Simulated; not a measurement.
## TiO2 (I4_1/amd), phonons: input and output

Level of theory: r²SCAN, all-electron LAPW, scalar-relativistic.

Cell and atoms were relaxed beforehand by PAW with this functional.

Command line:

```sh
dft run input.yaml --threads 2 --pin off --max-ram 6144MiB --backend cpu --events-out ev --progress --plain --runs-dir out
```

Input file:

```yaml
crystal:
  lattice:
    - [-1.88896023641, 1.88896023641, 4.79175654533]
    - [1.88896023641, -1.88896023641, 4.79175654533]
    - [1.88896023641, 1.88896023641, -4.79175654533]
  atoms:
    - { symbol: Ti, position: [0.0, 0.0, 0.0] }
    - { symbol: Ti, position: [0.75, 0.25, 0.5] }
    - { symbol: O, position: [0.207280562663, 0.207280562663, 0.0] }
    - { symbol: O, position: [0.957280562663, 0.457280562663, 0.5] }
    - { symbol: O, position: [0.542719437337, 0.042719437337, 0.5] }
    - { symbol: O, position: [0.792719437337, 0.792719437337, 0.0] }
kpoints:
  mp_grid: { grid: [6, 6, 6] }
scf:
  occupations: { method: fixed }
hamiltonian:
  xc: r2scan
  pseudopotentials: { kind: all_electron, lapw: { basis_error: 0.001 } }
phonons:
  supercell: [1, 1, 1]
```

The program printed:

```
Warning: RAYON_NUM_THREADS=2 ignored (pool sized by the plan → 2); use --threads N
LAPW: plane waves up to 10.752 Å⁻¹, error target 1.0e-3 eV per atom; small_component_spin mean_spin; O in spheres of 0.874 Å, 8 of its electrons in bands, Dirac shells []; Ti in spheres of 1.000 Å, 20 of its electrons in bands, ...
Engine: dft, aarch64-unknown-linux-gnu
Pseudopotentials: kind: all_electron
Pseudopotential: Ti, LAPW, valence charge 20, lapw/all_electron/scalar/gaussian/Ti, Koelling and Harmon's equation, gaussian nucleus
Pseudopotential: O, LAPW, valence charge 8, lapw/all_electron/scalar/gaussian/O, Koelling and Harmon's equation, gaussian nucleus
Functional definition: r2SCAN
  parameter k0 = 0.174
  parameter k1 = 0.065
  parameter a1 = 4.9479
  exchange = r2scan_x(k0 = k0, k1 = k1, a1 = a1)
  correlation = r2scan_c
davidson cushion auto → on  (no smearing: the cushion is to keep the highest requested band from converging to the state above it; pin scf.eigensolver.cushion to override)
Crystal: 6 atoms, lattice volume = 68.391 Å³
Basis set: ecut = 440.47522206603946 eV, 1461 PW (Γ), FFT grids on a1+a3, a2+a3, a3, exchange–correlation at level 3
Bands: 44, of which v1, the nominal top of the filled ones, is band 36 counted from 1 (35 counted from 0)
Symmetry: 16 space group operations
k-points: 30 of 216
Non-local potential: Ti, projectors of the file, none
Non-local potential: O, projectors of the file, none
Initial density: superposition of atomic densities (chi_scale 0.1, normalization cell, long waves kept (reshape's long-wave potential 0.00 eV rms))
Initial wavefunctions: plane waves of lowest kinetic energy (no species holds an atomic orbital)
Functional: x = r2scan, c = r2scan; τ floored in thin density (d = 2e-4 eV/Å³)
iter 1 solved again at ethr=3.11e-2 eV; its pass at ethr=1.00e-1 eV (dr2=2.24e1 eV) is discarded
[... 75 lines left out ...]
SCF iter   6: F=—  HF=-54685.061876 eV  |F-HF|=—  |Δ(HF+E_count)|=   1.99e-7  Δρ=1.37e-5  dr2=1.52e-7  dr2_τ=6.62e-8  ethr=1.59e-9  ⟨swp⟩=3.0  Hψ=16429  notcnv=0
SCF iter   7: F=—  HF=-54685.061876 eV  |F-HF|=—  |Δ(HF+E_count)|=   2.21e-8  Δρ=8.13e-6  dr2=5.93e-8  dr2_τ=8.95e-9  ethr=2.12e-10  ⟨swp⟩=2.0  Hψ=16016  notcnv=0
SCF iter   8: F=—  HF=-54685.061876 eV  |F-HF|=—  |Δ(HF+E_count)|=   2.86e-8  Δρ=3.22e-6  dr2=1.03e-8  dr2_τ=2.72e-9  ethr=8.24e-11  ⟨swp⟩=3.0  Hψ=16220  notcnv=0
SCF iter   9: F=—  HF=-54685.061876 eV  |F-HF|=—  |Δ(HF+E_count)|=   3.67e-9  Δρ=1.21e-6  dr2=1.48e-9  dr2_τ=7.13e-10  ethr=1.76e-11 (applied; sched 1.42e-11)  ⟨swp⟩=3.0  Hψ=16322  notcnv=0
SCF iter  10: F=-54685.061876 eV  HF=-54685.061876 eV  |F-HF|=4.51e-10  |Δ(HF+E_count)|=  8.73e-11  Δρ=6.19e-7  dr2=3.00e-10  dr2_τ=2.53e-11  ethr=1.69e-11 (applied; sched 2.06e-12)  ⟨swp⟩=2.0  Hψ=16016  notcnv=0
SCF 6 converged in 10 iterations: F = -54685.061876 eV  dr2 = 3.00e-10
SCF converged after 3 iterations
Free energy (F): -54685.062392 eV
Harris-Foulkes:  -54685.062392 eV  (|F-HF|=2.18e-9)
Internal energy: -54685.062392 eV  (E = F + TS)
E sigma→0 (E₀):  -54685.062392 eV
Fermi energy:    7.113441 eV
--- Per-component energies (eV) ---
  E_band       = -11873.870043
  E_kinetic    = 55120.399360
  E_xc         = -3245.005629
  E_electrostatic = -106560.456122  (all electrons and nuclei)
  E_smearing   = -0.000000  (= −TS)
  E_closure    = 0.000000  (closes the sum)
  Σ components = -54685.062392   (vs F -54685.062392, Δ=0.00e0)
  Basis errors (estimates in eV, not in F): energy 6.4e-4 per atom: plane waves 5.9e-4 (3.4e-4 summed), levels above the bands 0.0e0, relativity 5.8e-8, radial functions 5.3e-5, core shells 3.1e-13; eigenvalues (radial functions ...
--- Forces (eV/Å), atoms counted from 1 ---
  atom   1  Ti    -0.00000000     0.00000000     0.00000000
  atom   2  Ti     0.00000000     0.00000000    -0.00000000
  atom   3  O     -0.00000000    -0.00000000    -0.00314519
  atom   4  O      0.00000000    -0.00000000    -0.00314519
  atom   5  O      0.00000000    -0.00000000     0.00314519
  atom   6  O     -0.00000000    -0.00000000     0.00314519
  max |Σ_I F_I| component: 4.88e-18 eV/Å
--- Phonons: 4 displaced members + reference (amplitude 0.01 Å, Σ member SCF iterations 38) ---
  symmetry images taken by strict's conditions (phonons.symmetry_images: auto; settled by no image being taken that strict refuses)
  ASR residual: 5.301e-3 → 0.000e0 eV/Å²; symmetrization residual: 2.958e-3 eV/Å²
  largest component of a force at the reference: 3.1e-3 eV/Å
  ASR residual per site (eV/Å²): 5.28e-3 5.28e-3 5.30e-3 5.30e-3 5.30e-3 5.30e-3
  Γ frequencies (cm⁻¹): 0.00 0.00 0.00 135.48 135.48 184.12 184.12 236.13 236.13 334.40 383.07 423.27 423.27 504.48 521.25 546.51 629.76 629.76
  density of states and harmonic sums: on the 18×18×23 q-mesh, interpolated from the force constants of a 1×1×1 supercell (no non-analytic term)
  largest difference from the sums on the solved wave vectors: F 3.73e-1 eV, S 6.32e-4 and C_V 2.58e-4 eV/K
```

Self-consistency was reached.

**Zone-centre phonons**

Harmonic phonons of a crystal by Kohn-Sham DFT at the given cell, standard atomic masses, acoustic sum rule imposed; negative wavenumbers are unstable modes; optical zone-centre levels upwards with Mulliken labels, activity, and the element with most of the kinetic energy.

```
Point group : 4/mmm
```

```csv
number,phonon wavenumber (cm⁻¹),label,infrared,raman,lead element
1,135.5,Eg,no,yes,Ti
2,184.1,Eg,no,yes,O
3,236.1,Eu,yes,no,O
4,334.4,A2u,yes,no,O
5,383.1,B1g,no,yes,Ti
6,423.3,Eu,yes,no,O
7,504.5,B1g,no,yes,O
8,521.2,A1g,no,yes,O
9,546.5,B2u,no,no,O
10,629.8,Eg,no,yes,O
```

Caveats: zone-boundary modes aren't tested; no LO-TO term at the zone centre.

It took 19 min on 2 threads of Arm Neoverse N1, with other jobs on the host, peak memory 1.2 GiB.
